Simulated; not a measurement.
LuI3 in 3 trial structures

LuI3 was placed in 3 structures, taken from a database of computed structures, borrowed from other compounds or built from prototypes, and relaxed with PBEsol and then r2SCAN+rVV10, symmetry kept. Energies are static, from a final single point; gaps are the least over its mesh and special points. Computed values for non-magnetic cells; some structures come from databases, others from prototypes and may be hypothetical.

```json
{"start": "ReO3 type (No. 167)", "ends in": "R-3c", "volume (Å³/atom)": "38.88", "energy, r2SCAN+rVV10 (meV/atom)": "0", "gap, r2SCAN+rVV10 (eV)": "2.89", "shaken (PBEsol)": "returns (16 atoms)"}
{"start": "database cell P6_3/mmc (8 atoms)", "ends in": "P6_3/mmc", "volume (Å³/atom)": "46.87", "energy, r2SCAN+rVV10 (meV/atom)": "64", "gap, r2SCAN+rVV10 (eV)": "2.21", "shaken (PBEsol)": "falls 41 meV"}
{"start": "ReO3 type (No. 221)", "ends in": "Pm-3m", "volume (Å³/atom)": "50.84", "energy, r2SCAN+rVV10 (meV/atom)": "162", "gap, r2SCAN+rVV10 (eV)": "2.62", "shaken (PBEsol)": "returns (8 atoms)"}
```
Energies count from the lowest cell; the last column tells what a randomly displaced small cell does when relaxed without symmetry, which tests only the distortions that fit it.

Of the symmetric cells the lowest is the one started from ReO3 type (No. 167), which ends in R-3c (No. 167), 64 meV an atom below the next (database cell P6_3/mmc (8 atoms)). Other structures, not tried here, could lie lower.

The cells shaken are PBEsol's, whose volumes can differ from those tabled by ten per cent. The falls are PBEsol's, in meV an atom on the shaken cell's own mesh; a cell that falls isn't a minimum, and its place in the table may change once it distorts.

The cells in order of energy (the first three):
- ReO3 type (No. 167): R-3c, 38.88 Å³ an atom. Lu is surrounded by 6 I at 2.97 Å; I is surrounded by 2 Lu at 2.97 Å.
- database cell P6_3/mmc (8 atoms): P6_3/mmc, 46.87 Å³ an atom. Around Lu lie 6 I at 2.99 Å; around I lie 2 Lu at 2.99 Å.
- ReO3 type (No. 221): Pm-3m, 50.84 Å³ an atom. Around Lu lie 6 I at 2.94 Å; around I lie 2 Lu at 2.94 Å.

The lowest symmetric cell:
```yaml
crystal:
  lattice:
    - [3.65770, 2.11177, 6.71220]
    - [-3.65770, 2.11177, 6.71220]
    - [0.00000, -4.22355, 6.71220]
  atoms:
    - { symbol: Lu, position: [0.50000, 0.50000, 0.50000] }
    - { symbol: Lu, position: [0.00000, 0.00000, 0.00000] }
    - { symbol: I, position: [0.41914, 0.75000, 0.08086] }
    - { symbol: I, position: [0.25000, 0.91914, 0.58086] }
    - { symbol: I, position: [0.91914, 0.58086, 0.25000] }
    - { symbol: I, position: [0.08086, 0.41914, 0.75000] }
    - { symbol: I, position: [0.75000, 0.08086, 0.41914] }
    - { symbol: I, position: [0.58086, 0.25000, 0.91914] }
```

Spin-orbit coupling is left out, which matters wherever the heavy atoms make up the band edges.

Wall times: r2SCAN+rVV10 single point (3 runs, 4 to 8 atoms), 29 to 71 s each on 2 threads; PBEsol relaxation (6 runs, 4 to 16 atoms), 20 s to 8.3 min each on 2 threads, plus one NVIDIA H100 GPU for 2 of the runs; r2SCAN+rVV10 relaxation (3 runs, 4 to 8 atoms), 68 s to 4.5 min each on 2 threads. They ran on 2 threads of AMD EPYC 7R13 (Zen 3) or Intel Xeon Platinum 8259CL (Skylake/Cascade Lake), plus one NVIDIA H100 GPU for 2 of the runs. The times give a sense of scale, and aren't a controlled comparison. The hosts were shared, and the program was a development build.
